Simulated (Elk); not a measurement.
ZnCu (Pm-3m), optical spectra: input and output

Level of theory: LDA, all-electron APW+lo in Elk 11.2.3 with local patches, scalar-relativistic.

The folder already holds the converged ground state and the states on this k mesh.

The species files are Elk's own with the sphere radii set to Cu 2.22, Zn 2.22 bohr.

Command line:

```sh
OMP_NUM_THREADS=1 elk
```

Input:

```
tasks
  121

xctype
  3

rgkmax
  7.5

gmaxvr
  14.0

lmaxapw
  9

lmaxo
  7

lmaxi
  2

nrmtscf
  1.5

lradstp
  4

nempty
  10

epspot
  1e-06

epsengy
  0.0001

maxscl
  150

swidth
  0.005

lorbcnd
  .true.

nxlo
  3

intraband
  .true.

sppath
  './'

avec
  5.56524343702 0.00000000000 0.00000000000
  0.00000000000 5.56524343702 0.00000000000
  0.00000000000 0.00000000000 5.56524343702

atoms
  2
  'Zn.in'
  1
  0.500000000000 0.500000000000 0.500000000000   0.000 0.000 0.000
  'Cu.in'
  1
  0.000000000000 0.000000000000 0.000000000000   0.000 0.000 0.000

ngridk
  16 16 16

wplot
  125 100 0
  0.007350 0.926083

optcomp
  1 1
  2 2
  3 3
```

Output (shortened where marked):

```
| Elk code version 11.2.3 started |

| Current task : 121 |

Info(findsymcrys): atomic basis shift (lattice) :
  0.5000000000      0.5000000000      0.5000000000
See GEOMETRY.OUT for new atomic positions

Info(dielectric):
 dielectric tensor written to EPSILON_ij.OUT
 optical conductivity written to SIGMA_ij.OUT
 plasma frequency written to PLASMA_ij.OUT
 for components
  i = 1, j = 1
  i = 2, j = 2
  i = 3, j = 3

| Elk code stopped |
```

The tasks finished; they iterate nothing.

**Optical constants**

Independent-particle optical response of a crystal from Kohn-Sham bands on the k mesh, Lorentzian lines, Drude term, no local fields or excitons; Cartesian axes as in the input; normal incidence from vacuum, light polarised along x.

| Quantity | Value |
| --- | --- |
| Line width | 0.1361 eV |
| Further gaussian width | 0.3 eV |

```tsv
photon energy (eV)	refractive index	extinction	reflectivity	loss function	absorption (×10⁵ cm⁻¹)
1.2	0.568	7.483	0.9612	0.0027	9.101
2.4	1.758	2.663	0.5216	0.0903	6.478
3.6	1.637	2.997	0.5891	0.0722	10.94
4.8	1.164	2.354	0.5445	0.1153	11.45
6	1.097	1.807	0.4274	0.1984	10.99
7.2	0.884	1.621	0.4274	0.2467	11.83
8.4	0.851	1.469	0.3905	0.3009	12.51
9.6	0.773	1.173	0.3158	0.4655	11.41
10.8	0.697	1.044	0.2977	0.5864	11.43
12	0.683	0.892	0.2471	0.7649	10.85
13.2	0.689	0.762	0.1971	0.9434	10.19
14.4	0.734	0.652	0.1447	1.03	9.523
15.6	0.778	0.569	0.1071	1.027	8.995
16.8	0.799	0.551	0.0974	0.9931	9.388
18	0.799	0.543	0.0951	0.9962	9.915
19.2	0.754	0.506	0.0951	1.123	9.846
20.4	0.739	0.441	0.0816	1.187	9.128
21.6	0.76	0.356	0.0572	1.091	7.786
22.8	0.804	0.36	0.0497	0.9623	8.319
24	0.774	0.336	0.0503	1.026	8.166
```

### Dielectric function

| Quantity | Value |
| --- | --- |
| Line width | 0.1361 eV |
| Further gaussian width | 0.3 eV |

| photon energy (eV) | dielectric real xx | dielectric imag xx |
| --- | --- | --- |
| 0.4 | -517.4 | 190.8 |
| 0.8 | -136.6 | 28.94 |
| 1.2 | -55.67 | 8.494 |
| 1.6 | -25.43 | 4.495 |
| 2 | -10.31 | 5.615 |
| 2.4 | -4.002 | 9.364 |
| 2.8 | -3.22 | 12.3 |
| 3.2 | -5.185 | 12.37 |
| 3.6 | -6.301 | 9.813 |
| 4 | -5.459 | 7.489 |
| 4.4 | -4.544 | 6.469 |
| 4.8 | -4.184 | 5.479 |
| 5.2 | -3.487 | 4.48 |
| 5.6 | -2.644 | 3.976 |
| 6 | -2.063 | 3.966 |
| 6.4 | -2.112 | 3.921 |
| 6.8 | -2.201 | 3.387 |
| 7.2 | -1.845 | 2.865 |
| 7.6 | -1.437 | 2.692 |
| 8 | -1.32 | 2.716 |
| 8.4 | -1.435 | 2.5 |
| 8.8 | -1.319 | 2.094 |
| 9.2 | -1.033 | 1.848 |
| 9.6 | -0.778 | 1.814 |
| 10 | -0.756 | 1.804 |
| 10.4 | -0.736 | 1.621 |
| 10.8 | -0.604 | 1.455 |
| 11.2 | -0.468 | 1.383 |
| 11.6 | -0.407 | 1.325 |
| 12 | -0.33 | 1.218 |
| 12.4 | -0.219 | 1.153 |
| 12.8 | -0.153 | 1.12 |
| 13.2 | -0.105 | 1.049 |
| 13.6 | -0.016 | 0.987 |
| 14 | 0.07 | 0.968 |
| 14.4 | 0.113 | 0.958 |
| 14.8 | 0.15 | 0.912 |
| 15.2 | 0.218 | 0.881 |
| 15.6 | 0.281 | 0.885 |
| 16 | 0.306 | 0.907 |
| 16.4 | 0.311 | 0.897 |
| 16.8 | 0.334 | 0.881 |
| 17.2 | 0.349 | 0.885 |
| 17.6 | 0.343 | 0.881 |
| 18 | 0.343 | 0.868 |
| 18.4 | 0.322 | 0.855 |
| 18.8 | 0.302 | 0.809 |
| 19.2 | 0.312 | 0.763 |
| 19.6 | 0.324 | 0.726 |
| 20 | 0.334 | 0.686 |
| 20.4 | 0.352 | 0.653 |
| 20.8 | 0.363 | 0.615 |
| 21.2 | 0.396 | 0.564 |
| 21.6 | 0.451 | 0.54 |
| 22 | 0.497 | 0.543 |
| 22.4 | 0.521 | 0.564 |
| 22.8 | 0.516 | 0.579 |
| 23.2 | 0.504 | 0.571 |
| 23.6 | 0.494 | 0.557 |
| 24 | 0.486 | 0.52 |
| 24.4 | 0.507 | 0.483 |
| 24.8 | 0.527 | 0.473 |

**Optical peaks**

A zero of eps1 gives a sharp plasmon only where eps2 is small.

```
Window top                        : 25 eV
Line width                        : 0.1361 eV
Further gaussian width            : 0.3 eV
ε₁ rises through zero at x        : 13.67 eV
ε₂ there x                        : 0.98
Plasma energy (x, y, z)           : 9.559, 9.559, 9.559 eV
Reflectivity at 1 eV, x-polarised : 0.9642
Reflectivity at 2 eV, x-polarised : 0.7657
Reflectivity at 3 eV, x-polarised : 0.5385
```

Caveats: filled d bands lie too high at this level, so their transitions start too early; this read-out of Elk was held against a second program or published values on a few crystals only; spectra summed at the mesh points alone.

It took 15 s on 1 thread of Intel(R) Xeon(R) 6975P-C (Granite Rapids), on a shared host, peak memory 0.04 GiB.
